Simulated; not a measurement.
TaRu:

```
CELL_PARAMETERS angstrom
3.18700 0.00000 0.00000
0.00000 3.18700 0.00000
0.00000 0.00000 3.18700
ATOMIC_POSITIONS crystal
Ta 0.50000 0.50000 0.50000
Ru 0.00000 0.00000 0.00000
```

| Item | Value |
| --- | --- |
| Program | unnamed code |
| Task | relaxation of cell and atoms |
| Functional | HSEsol |
| Potentials or basis | built-in PAW |
| Cutoff | 420 eV (not typed: the program's choice for these potentials) |
| k mesh | 4 × 4 × 4 |
| Occupations | fermi-dirac, width 0.05 eV |
| Spin | no spin polarisation |

At the start: volume 16.19 Å³/atom.

Task: How do energy, volume and symmetry change on relaxing?

Result: It ends after 4 steps and the volume is 15.22 Å³/atom (-5.9 %); space group Pm-3m (No. 221, to 0.05 Å).

The path:
| step | energy change (eV) | largest force (eV/Å) | volume (Å³) |
| --- | --- | --- | --- |
| 1 | 0.0000 | 0.0000 | 32.37 |
| 2 | -0.0973 | 0.0000 | 30.73 |
| 3 | -0.0997 | 0.0000 | 30.45 |
| 4 | -0.0991 | 0.0000 | 30.45 |

Final structure:
```xyz
2
Lattice="3.1227 0.0000 0.0000 0.0000 3.1227 0.0000 0.0000 0.0000 3.1227" Properties=species:S:1:pos:R:3 pbc="T T T"
Ta    1.5613    1.5613    1.5613
Ru    0.0000    0.0000    0.0000
```

Caveat: the k mesh is coarse (spacing up to 0.49 Å⁻¹), so the values aren't converged, least of all with exact exchange; the plane-wave basis is chosen anew once the cell has moved, so the energies of steps on either side of that aren't comparable; the PAW data sets come from PBE, with cores solved anew for the run's functional, which leaves a small shift of forces and pressure.

A run of the HSEsol cell relaxation behind this (2 atoms in its input) took 34 s of wall time on 2 threads of Arm Neoverse V1, with a peak memory of 0.61 GiB. Command: `dft run input.yaml --threads 2 --pin off --max-ram 5632MiB --backend cpu --events-out ev --progress --plain --runs-dir out`. The host was shared, and the program was a development build.
